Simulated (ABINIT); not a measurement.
# CuPd (Cmmm) in ABINIT: phonons with LDA

Aim: the phonons of CuPd with LDA.

Everything below comes from runs of ABINIT 10.8.3 (patched build). Logs are shortened: lines on timing, memory, paths and dates and some standing lists are left out, and cuts for length are marked. The log counts tension as positive stress, the text compression.

## 1. The undisturbed crystal

The structure is orthorhombic, space group Cmmm (No. 65). Conventional cell: a = 3.035 Å, b = 4.394 Å, c = 4.188 Å, α = 90.00°, β = 90.00°, γ = 90.00°. Pd (site symmetry mmm) has 4 Cu at 2.59 Å and 4 Pd at 2.67 Å as nearest neighbours. Cu (site symmetry mmm) is surrounded by 4 Pd at 2.59 Å and 4 Cu at 2.67 Å.

The cell comes from a database or a generator and needn't be the stable form of this composition.

## 2. Phonons, LDA (cell relaxed at zero pressure by an earlier run)

run.abi reads:

```
ndtset 2

pp_dirpath "./"
pseudos "Pd.upf, Cu.upf"

acell 3*1.0 Angstrom
rprim
     1.3801833700    -2.2041345500     0.0000000000
     1.3801833700     2.2041345500     0.0000000000
     0.0000000000     0.0000000000     4.2158026500
ntypat 2
znucl 46 29
natom 2
typat 1 2
chkprim 0
chksymtnons 0
tolsym 1.0e-6
xred
            1/2            1/2            1/2
            0.0            0.0            0.0

ecut 1251.723767 eV
ecutsm 0.5

ngkpt 12 12 8
nshiftk 1
shiftk 0.0 0.0 0.0

ixc 7

nband 27
occopt 3
tsmear 0.136 eV

nstep 80

prteig 0
prtebands 0
prtwf 0
prtden 0
prtpot 0

kptopt1 1
tolvrs1 1.0e-15
prtwf1 1
tolwfr1 1.0e-14
nbdbuf1 4
nline1 6

rfphon2 1
rfatpol2 1 2
rfdir2 1 1 1
getwfk2 1
kptopt2 2
nqpt2 1
qpt2 0.0 0.0 0.0
tolvrs2 1.0e-10
```

mrgddb.in reads:

```
merged_DDB
CuPd
2
runo_DS1_DDB
runo_DS2_DDB
```

anaddb.abi reads:

```
ddb_filepath "merged_DDB"
output_file "anaddb.abo"
outdata_prefix "ana"
asr 2
chneut 0
dipdip 0
dieflag 0
enunit 0
eivec 1
nph1l 1
qph1l 0.0 0.0 0.0 1.0
```

Potentials or basis: PseudoDojo NC SR LDA v0.4.1 standard.

Started as:

```sh
$ mpirun --bind-to none -np 4 abinit run.abi > log 2>&1
$ mrgddb < mrgddb.in > mrgddb.log 2>&1
$ anaddb anaddb.abi > anaddb.log 2>&1
```

run.abo:

```text
.Version 10.8.3 of ABINIT
 DATASET    1 : space group Cm m m (# 65); Bravais oC (1-face-center ortho.)
================================================================================
 Values of the parameters that define the memory need for DATASET  1.
     intxc =       0    ionmov =       0      iscf =       7    lmnmax =       6
     lnmax =       6     mgfft =      50  mpssoang =       3    mqgrid =    3001
     natom =       2  nloc_mem =       1    nspden =       1   nspinor =       1
    nsppol =       1      nsym =       8    n1xccc =    2501    ntypat =       2
    occopt =       3   xclevel =       1
       mpw =        2603          nfft =       45000          nkpt =         215
================================================================================
================================================================================

 DATASET    2 : space group Cm m m (# 65); Bravais oC (1-face-center ortho.)
================================================================================
 Values of the parameters that define the memory need for DATASET  2 (RF).
     intxc =       0      iscf =       7    lmnmax =       6     lnmax =       6
     mgfft =      50  mpssoang =       3    mqgrid =    3001     natom =       2
  nloc_mem =       1    nspden =       1   nspinor =       1    nsppol =       1
      nsym =       8    n1xccc =    2501    ntypat =       2    occopt =       3
   xclevel =       1
      nfft =       45000          nkpt =         580
================================================================================
================================================================================

--------------------------------------------------------------------------------
------------- Echo of variables that govern the present computation ------------
--------------------------------------------------------------------------------
 -outvars: echo values of preprocessed input variables --------
            acell      1.8897261259E+00  1.8897261259E+00  1.8897261259E+00 Bohr
              amu      1.06420000E+02  6.35460000E+01
          chkprim           0
      chksymtnons           0
             ecut      4.60000000E+01 Hartree
           ecutsm      5.00000000E-01 Hartree
           getwfk1          0
           getwfk2          1
                       outvar_i_n : Printing only first  50 k-points.
              ixc           7
           jdtset        1    2
                       outvar_i_n : Printing only first  50 k-points.
           kptopt1          1
           kptopt2          2
         kptrlatt       12    0    0      0   12    0      0    0    8
          kptrlen      5.89730389E+01
            natom           2
            nband1         27
            nband2         27
           nbdbuf1          4
           nbdbuf2          2
           ndtset           2
            ngfft          30      30      50
             nkpt1        215
             nkpt2        580
            nline1          6
            nline2          4
             nqpt1          0
             nqpt2          1
            nstep          80
             nsym           8
           ntypat           2
                       prtocc : prtvol=0, do not print more k-points.
                       prtocc : prtvol=0, do not print more k-points.
           occopt           3
        optdriver1          0
        optdriver2          1
           prtden           0
        prtebands           0
           prteig           0
            prtwf1          1
            prtwf2          0
           rfphon1          0
           rfphon2          1
            rprim      1.3801833700E+00 -2.2041345500E+00  0.0000000000E+00
                       1.3801833700E+00  2.2041345500E+00  0.0000000000E+00
                       0.0000000000E+00  0.0000000000E+00  4.2158026500E+00
          spgroup          65
           tolsym      1.00000000E-06
           tolvrs1     1.00000000E-15
           tolvrs2     1.00000000E-10
           tolwfr1     1.00000000E-14
           tolwfr2     0.00000000E+00
           tsmear      4.99790782E-03 Hartree
            typat      1  2
                       outvars : Printing only first  50 k-points.
           xangst      1.3801833700E+00  0.0000000000E+00  2.1079013250E+00
                       0.0000000000E+00  0.0000000000E+00  0.0000000000E+00
            xcart      2.6081685728E+00  0.0000000000E+00  3.9833562047E+00
                       0.0000000000E+00  0.0000000000E+00  0.0000000000E+00
             xred      5.0000000000E-01  5.0000000000E-01  5.0000000000E-01
                       0.0000000000E+00  0.0000000000E+00  0.0000000000E+00
            znucl       46.00000   29.00000

================================================================================

 chkinp: Checking input parameters for consistency, jdtset=   1.

 chkinp: Checking input parameters for consistency, jdtset=   2.

================================================================================
[... 109 lines left out ...]
       0.000000000000      0.000000000000      0.000000000000
 rms dE/dt=  0.0000E+00; max dE/dt=  0.0000E+00; dE/dt below (all hartree)
    1       0.000000000000      0.000000000000      0.000000000000
    2       0.000000000000      0.000000000000      0.000000000000

 cartesian coordinates (angstrom) at end:
    1      1.38018337000000     0.00000000000000     2.10790132500000
    2      0.00000000000000     0.00000000000000     0.00000000000000

 cartesian forces (hartree/bohr) at end:
    1     -0.00000000000000    -0.00000000000000    -0.00000000000000
    2     -0.00000000000000    -0.00000000000000    -0.00000000000000
 frms,max,avg= 0.0000000E+00 0.0000000E+00   0.000E+00  0.000E+00  0.000E+00 h/b

 cartesian forces (eV/Angstrom) at end:
    1     -0.00000000000000    -0.00000000000000    -0.00000000000000
    2     -0.00000000000000    -0.00000000000000    -0.00000000000000
 frms,max,avg= 0.0000000E+00 0.0000000E+00   0.000E+00  0.000E+00  0.000E+00 e/A
 length scales=  1.889726125908  1.889726125908  1.889726125908 bohr
              =  1.000000000000  1.000000000000  1.000000000000 angstroms
 Fermi (or HOMO) energy (hartree) =   0.42714   Average Vxc (hartree)=  -0.52276
 Eigenvalues (hartree) for nkpt= 215  k points:
 kpt#   1, nband= 27, wtk=  0.00087, kpt=  0.0000  0.0000  0.0000 (reduced coord)
  -3.66220   -2.66715   -2.11403   -2.11325   -2.11064   -1.40815   -1.40449   -1.40080
   0.11511    0.22212    0.29068    0.30610    0.32129    0.33760    0.35283    0.36001
   0.36520    0.39841    0.42241    0.43692    0.66258    1.04908    1.12498    1.20886
   1.23170    1.29482    1.29759
      occupation numbers for kpt#   1
   2.00000    2.00000    2.00000    2.00000    2.00000    2.00000    2.00000    2.00000
   2.00000    2.00000    2.00000    2.00000    2.00000    2.00000    2.00000    2.00000
   1.99999    1.99364    1.44028    0.24767    0.00000    0.00000    0.00000    0.00000
   0.00000    0.00000    0.00000
 prteigrs : prtvol=0 or 1, do not print more k-points.

--- !EnergyTerms
iteration_state     : {dtset: 1, }
comment             : Components of total free energy in Hartree
kinetic             :  1.32433636444737E+02
hartree             :  8.21690364824409E+01
xc                  : -4.35910205296660E+01
Ewald energy        : -2.23434096703527E+02
psp_core            :  1.02677371085816E+01
local_psp           : -2.49578651674735E+02
non_local_psp       : -3.26903469208747E+01
internal            : -3.24423705793044E+02
'-kT*entropy'       : -2.33909580759370E-03
total_energy        : -3.24426044888852E+02
total_energy_eV     : -8.82808241572651E+03
band_energy         : -2.69845443908962E+01
...

 Cartesian components of stress tensor (hartree/bohr^3)
  sigma(1 1)= -9.27125586E-06  sigma(3 2)=  0.00000000E+00
  sigma(2 2)=  3.12803662E-05  sigma(3 1)=  0.00000000E+00
  sigma(3 3)= -2.72188969E-05  sigma(2 1)=  0.00000000E+00

-Cartesian components of stress tensor (GPa)         [Pressure=  5.1092E-02 GPa]
- sigma(1 1)= -2.72769765E-01  sigma(3 2)=  0.00000000E+00
- sigma(2 2)=  9.20300146E-01  sigma(3 1)=  0.00000000E+00
- sigma(3 3)= -8.00807595E-01  sigma(2 1)=  0.00000000E+00

================================================================================
== DATASET  2 ==================================================================

--- !DatasetInfo
iteration_state: {dtset: 2, }
dimensions: {natom: 2, nkpt: 580, mband: 27, nsppol: 1, nspinor: 1, nspden: 1, mpw: 2611, }
cutoff_energies: {ecut:  46.0, pawecutdg:  -1.0, }
electrons: {nelect:   3.70000000E+01, charge:   0.00000000E+00, occopt:   3.00000000E+00, tsmear:   4.99790782E-03, }
meta: {optdriver: 1, rfphon: 1, }
...

 mkfilename : getwfk/=0, take file _WFK from output of DATASET   1.

 Exchange-correlation functional for the present dataset will be:
  LDA: Perdew-Wang 92 LSD fit to Ceperley-Alder data - ixc=7
  J.P.Perdew and Y.Wang, PRB 45, 13244 (1992)

 Real(R)+Recip(G) space primitive vectors, cartesian coordinates (Bohr,Bohr^-1):
 R(1)=  2.6081686 -4.1652106  0.0000000  G(1)=  0.1917054 -0.1200419  0.0000000
 R(2)=  2.6081686  4.1652106  0.0000000  G(2)=  0.1917054  0.1200419  0.0000000
 R(3)=  0.0000000  0.0000000  7.9667124  G(3)=  0.0000000  0.0000000  0.1255223
 Unit cell volume ucvol=  1.7309390E+02 bohr^3
 Angles (23,13,12)=  9.00000000E+01  9.00000000E+01  1.15892110E+02 degrees
 setup1 : take into account q-point for computing boxcut.

 getcut: wavevector=  0.0000  0.0000  0.0000  ngfft=  30  30  50
         ecut(hartree)=     46.000   => boxcut(ratio)=   2.00053
--------------------------------------------------------------------------------

 ==>  initialize data related to q vector <==

 The list of irreducible perturbations for this q vector is:
    1)    idir= 1    ipert=   1
    2)    idir= 3    ipert=   1
    3)    idir= 1    ipert=   2
    4)    idir= 3    ipert=   2

================================================================================

 The perturbation idir=   2  ipert=   1 is
 symmetric of a previously calculated perturbation.
 So, its SCF calculation is not needed.

 The perturbation idir=   2  ipert=   2 is
 symmetric of a previously calculated perturbation.
 So, its SCF calculation is not needed.

--------------------------------------------------------------------------------
 Perturbation wavevector (in red.coord.)   0.000000  0.000000  0.000000
 Perturbation : displacement of atom   1   along direction   1
 Found     2 symmetries that leave the perturbation invariant.
 symkpt : the number of k-points, thanks to the symmetries,
 is reduced to   370 .
[... 173 lines left out ...]
 2DEtotal=    0.6638650833E+01 Ha. Also 2DEtotal=    0.180646891959E+03 eV
    (2DErelax=   -3.2900211575E+04 Ha. 2DEnonrelax=    3.2906850226E+04 Ha)
    (  non-var. 2DEtotal :    6.6386397239E+00 Ha)

================================================================================

 ---- first-order wavefunction calculations are completed ----

 ==> Compute Derivative Database <==

  Dynamical matrix, in cartesian coordinates,
   if specified in the inputs, asr has been imposed
     j1       j2             matrix element
  dir pert dir pert     real part    imaginary part

   1    1   1    1         0.0398030506         0.0000000000
   1    1   1    2        -0.0398030506         0.0000000000

   2    1   2    1        -0.0071269410         0.0000000000
   2    1   2    2         0.0071269410         0.0000000000
[... 10 lines left out ...]
   3    2   3    1        -0.1045335391         0.0000000000
   3    2   3    2         0.1045335391         0.0000000000

  Phonon wavevector (reduced coordinates) :  0.00000  0.00000  0.00000
 Phonon energies in Hartree :
  -3.134666E-04  0.000000E+00  0.000000E+00  0.000000E+00  7.408085E-04
   1.200530E-03
 Phonon frequencies in cm-1    :
  -6.879796E+01  0.000000E+00  0.000000E+00  0.000000E+00  1.625887E+02
   2.634859E+02

== END DATASET(S) ==============================================================
================================================================================

 -outvars: echo values of variables after computation  --------
            acell      1.8897261259E+00  1.8897261259E+00  1.8897261259E+00 Bohr
           etotal1    -3.2442604489E+02
           etotal2     6.6386508326E+00
            fcart1    -0.0000000000E+00 -0.0000000000E+00 -0.0000000000E+00
                      -0.0000000000E+00 -0.0000000000E+00 -0.0000000000E+00
            fcart2     0.0000000000E+00  0.0000000000E+00  0.0000000000E+00
                       0.0000000000E+00  0.0000000000E+00  0.0000000000E+00
            rprim      1.3801833700E+00 -2.2041345500E+00  0.0000000000E+00
                       1.3801833700E+00  2.2041345500E+00  0.0000000000E+00
                       0.0000000000E+00  0.0000000000E+00  4.2158026500E+00
           strten1    -9.2712558636E-06  3.1280366171E-05 -2.7218896907E-05
                       0.0000000000E+00  0.0000000000E+00  0.0000000000E+00
           strten2     0.0000000000E+00  0.0000000000E+00  0.0000000000E+00
                       0.0000000000E+00  0.0000000000E+00  0.0000000000E+00
           xangst      1.3801833700E+00  0.0000000000E+00  2.1079013250E+00
                       0.0000000000E+00  0.0000000000E+00  0.0000000000E+00
             xred      5.0000000000E-01  5.0000000000E-01  5.0000000000E-01
                       0.0000000000E+00  0.0000000000E+00  0.0000000000E+00
 Calculation completed.
```

It took 14 min on 4 MPI ranks of Intel Xeon Platinum 8375C at 2.90GHz (Ice Lake), shared host; peak memory 1.5 GiB.

What came out:

* Free energy: -8828.0824 eV
* Pressure: 0.1 GPa
* Band gap on the k mesh: none (metal or under the smearing width)
* Highest phonon frequency at Γ: 263 cm⁻¹
* Most unstable mode: 69i cm⁻¹

Phonon frequencies in cm⁻¹ (negative: imaginary):
```csv
q point,frequencies
"(0.000, 0.000, 0.000)",-69 0 0 0 163 263
```

Caveat: some modes are imaginary.
